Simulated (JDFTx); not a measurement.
# K2Se (Fm-3m) in JDFTx: reference runs, part 2 of 2

JDFTx 1.7.0 (patched build). The steps go on from the part before.

**10. Single point, PBE**

K2Se.in

```
lattice \
    0.0000000000     7.2527688663     7.2527688663 \
    7.2527688663     0.0000000000     7.2527688663 \
    7.2527688663     7.2527688663     0.0000000000
coords-type Lattice
ion Se     0.0000000000     0.0000000000     0.0000000000 1
ion K      0.7500000000     0.7500000000     0.7500000000 1
ion K      0.2500000000     0.2500000000     0.2500000000 1

ion-species pseudo/Se.upf
ion-species pseudo/K.upf
elec-cutoff 43 344
elec-ex-corr gga-PBE
kpoint-folding 6 6 6
elec-smearing Fermi 0.0018374661
elec-n-bands 24
electronic-SCF nIterations 100 energyDiffThreshold 1e-09
electronic-minimize nIterations 30 energyDiffThreshold 1e-7
converge-empty-states yes
forces-output-coords Cartesian

dump-name run.$VAR
dump End Ecomponents EigStats BandEigs Kpoints Forces Stress
```

Potentials or basis: PseudoDojo-SR-PBE-0.5-standard.

Started as:

```
jdftx -c 1 -i K2Se.in -o K2Se.out
```

Log:

```text
*************** JDFTx 1.7.0 (patched build) ***************

Input parsed successfully to the following command list (including defaults):

basis kpoint-dependent
converge-empty-states yes
coords-type Lattice
core-overlap-check vector
coulomb-interaction Periodic
davidson-band-ratio 1.1
dump End Forces BandEigs EigStats Ecomponents Stress Kpoints
dump-name run.$VAR
elec-cutoff 43 344
elec-eigen-algo Davidson
elec-ex-corr gga-PBE
elec-n-bands 24 1
elec-smearing Fermi 0.00183747
electronic-minimize  \
	dirUpdateScheme      FletcherReeves \
	linminMethod         DirUpdateRecommended \
	nIterations          30 \
	history              15 \
	knormThreshold       0 \
	maxThreshold         no \
	energyDiffThreshold  1e-07 \
	nEnergyDiff          2 \
	convergeAll          no \
	alphaTstart          1 \
	alphaTmin            1e-10 \
	updateTestStepSize   yes \
	alphaTreduceFactor   0.1 \
	alphaTincreaseFactor 3 \
	nAlphaAdjustMax      3 \
	wolfeEnergy          0.0001 \
	wolfeGradient        0.9 \
	abortOnFailedStep    no \
	fdTest               no
electronic-scf  \
	nIterations	100 \
	energyDiffThreshold	1e-09 \
	residualThreshold	1e-07 \
	mixFraction	0.5 \
[... 241 lines left out ...]
	FillingsUpdate:  mu: +0.154084648  nElectrons: 34.000000
SCF: Cycle: 17   F: -168.279557395308416   dF: -3.771e-09   |Residual|: 1.720e-06   |deigs|: 6.334e-05
	FillingsUpdate:  mu: +0.154084463  nElectrons: 34.000000
SCF: Cycle: 18   F: -168.279557398273653   dF: -2.965e-09   |Residual|: 1.147e-06   |deigs|: 7.112e-05
	FillingsUpdate:  mu: +0.154084023  nElectrons: 34.000000
SCF: Cycle: 19   F: -168.279557399460600   dF: -1.187e-09   |Residual|: 1.953e-06   |deigs|: 4.634e-05
	FillingsUpdate:  mu: +0.154084318  nElectrons: 34.000000
SCF: Cycle: 20   F: -168.279557400634530   dF: -1.174e-09   |Residual|: 1.521e-06   |deigs|: 6.909e-05
	FillingsUpdate:  mu: +0.154084391  nElectrons: 34.000000
SCF: Cycle: 21   F: -168.279557401038346   dF: -4.038e-10   |Residual|: 2.526e-06   |deigs|: 3.727e-05
	FillingsUpdate:  mu: +0.154084414  nElectrons: 34.000000
SCF: Cycle: 22   F: -168.279557401449324   dF: -4.110e-10   |Residual|: 3.237e-06   |deigs|: 4.821e-05
SCF: Converged (|Delta E|<1.000000e-09 for 2 iters).

Setting wave functions to eigenvectors of Hamiltonian
Converging empty states (this may take a while):
EmptyStates: None of the convergence criteria satisfied.
|deigs|: 6.706e-04

# Stress tensor in Cartesian coordinates [Eh/a0^3]:
[ -1.54339e-05            0            0  ]
[            0 -1.54339e-05            0  ]
[            0            0 -1.54339e-05  ]

# Ionic positions in lattice coordinates:
ion Se   0.000000000000000   0.000000000000000   0.000000000000000 1
ion K   0.750000000000000   0.750000000000000   0.750000000000000 1
ion K   0.250000000000000   0.250000000000000   0.250000000000000 1

# Forces in Cartesian coordinates:
force Se  -0.000000000000000   0.000000000000000  -0.000000000000000 1
force K  -0.000000000000000  -0.000000000000000   0.000000000000000 1
force K   0.000000000000000  -0.000000000000000   0.000000000000000 1

# Energy components:
   Eewald =      -88.0672002706593560
       EH =       61.7234650599644823
     Eloc =     -172.4337225770744055
      Enl =      -44.6211623686961545
      Exc =      -37.0678955740286327
 Exc_core =       13.1887242655254386
       KE =       98.9982340635234692
-------------------------------------
     Etot =     -168.2795574014451745
       TS =        0.0000000000041627
-------------------------------------
        F =     -168.2795574014493241

IonicMinimize: Iter:   0  F: -168.279557401449324  |grad|_K:       -nan
IonicMinimize: None of the convergence criteria satisfied after 0 iterations.

#--- Lowdin population analysis ---
# oxidation-state Se -1.213
# oxidation-state K +0.674 +0.674

Dumping 'run.eigStats' ...
	eMin: -1.539543 at state 12 ( [ +0.000000 +0.500000 +0.500000 ] spin 0 )
	HOMO: +0.109985 at state 12 ( [ +0.000000 +0.500000 +0.500000 ] spin 0 )
	mu  : +0.154083
	LUMO: +0.189081 at state 0 ( [ +0.000000 +0.000000 +0.000000 ] spin 0 )
	eMax: +0.394604 at state 0 ( [ +0.000000 +0.000000 +0.000000 ] spin 0 )
	HOMO-LUMO gap: +0.079097
	Optical gap  : +0.084036 at state 0 ( [ +0.000000 +0.000000 +0.000000 ] spin 0 )
WARNING: the last solve of the electrons (or of bands or displaced states from it) ended unconverged.
Done!
[note: mu as printed may lie anywhere between the filled and the empty levels]
```

What came out:

```
Free energy            : -4579.1200 eV
Pressure               : 0.5 GPa
Band gap on the k mesh : 2.15 eV, indirect (least direct gap 2.29 eV)
Loewdin charges        : Se -1.21; K +0.67 e
```

Caveat: the empty levels aren't tightly converged. A k mesh can miss the band edges.

**11. Single point, PBE (atoms moved at random, drawn with an rms of 0.05 Å)**

Changes to K2Se.in since step 10:

```diff
@@ -5,5 +5,5 @@
 coords-type Lattice
-ion Se     0.0000000000     0.0000000000     0.0000000000 1
-ion K      0.7500000000     0.7500000000     0.7500000000 1
-ion K      0.2500000000     0.2500000000     0.2500000000 1
+ion Se     0.0002050000    -0.0061340000     0.0073450000 1
+ion K      0.7514190000     0.7493830000     0.7552450000 1
+ion K      0.2476720000     0.2611460000     0.2427780000 1
```

Started as:

```
jdftx -c 1 -i K2Se.in -o K2Se.out
```

Results (log left out):

```
Free energy            : -4579.1142 eV
Pressure               : 0.5 GPa
Largest force          : 0.131 eV/Å
Band gap on the k mesh : 2.14 eV, indirect (least direct gap 2.27 eV)
Loewdin charges        : Se -1.21; K +0.67 e
```

Forces on the atoms (eV/Å):
```
Se   0.035 -0.074  0.089
K   -0.015 -0.029 -0.011
K   -0.021  0.103 -0.078
```

Stress tensor (GPa, compression positive):
```
 0.48 -0.07  0.13
-0.07  0.48 -0.01
 0.13 -0.01  0.47
```

Levels at points of the mesh, in eV from the valence-band top:
| k point | band 13 | band 14 | band 15 | band 16 | band 17 | band 18 | band 19 | band 20 | band 21 | band 22 |
| --- | --- | --- | --- | --- | --- | --- | --- | --- | --- | --- |
| (0.00, 0.00, 0.00) | -12.75 | -10.03 | -0.15 | -0.14 | -0.13 | 2.14 | 5.32 | 5.32 | 7.28 | 7.31 |
| (0.00, 0.00, 0.50) | -12.83 | -9.88 | -0.66 | -0.05 | -0.05 | 4.52 | 4.72 | 5.51 | 5.56 | 7.33 |
| (0.00, 0.50, 0.00) | -12.82 | -9.86 | -0.67 | -0.03 | -0.03 | 4.48 | 4.67 | 5.50 | 5.55 | 7.19 |
| (0.00, 0.50, 0.50) | -12.70 | -9.83 | -0.77 | -0.01 | -0.01 | 3.37 | 4.95 | 6.39 | 6.52 | 7.20 |
| (0.50, 0.00, 0.00) | -12.83 | -9.87 | -0.67 | -0.05 | -0.04 | 4.51 | 4.70 | 5.49 | 5.57 | 7.26 |
| (0.50, 0.00, 0.50) | -12.70 | -9.83 | -0.77 | -0.02 | 0.00 | 3.37 | 4.95 | 6.39 | 6.52 | 7.18 |
| (0.50, 0.50, 0.00) | -12.70 | -9.83 | -0.77 | -0.01 | 0.00 | 3.37 | 4.95 | 6.39 | 6.52 | 7.20 |
| (0.50, 0.50, 0.50) | -12.82 | -9.87 | -0.67 | -0.04 | -0.04 | 4.50 | 4.68 | 5.49 | 5.57 | 7.21 |

Caveat: the empty levels aren't tightly converged. A k mesh can miss the band edges.

**12. Summary**

| task | cell | further solve for the empty bands | gap on the mesh (eV) | pressure (GPa) |
| --- | --- | --- | --- | --- |
| equation of state | as given | - | - | - |
| single point | as given | yes | 2.15 | 0.5 |
| single point | atoms moved at random, drawn with an rms of 0.05 Å | yes | 2.14 | 0.5 |

Alike in all rows: level PBE; potentials or basis PseudoDojo-SR-PBE-0.5-standard; no spin polarisation; k mesh 6 × 6 × 6; cutoff (eV) 1170; smearing fermi-dirac 0.05 eV.

Caveats: the empty levels aren't tightly converged (some runs).

Total energies depend on the potentials used, so only differences within one code and one set of settings carry meaning.
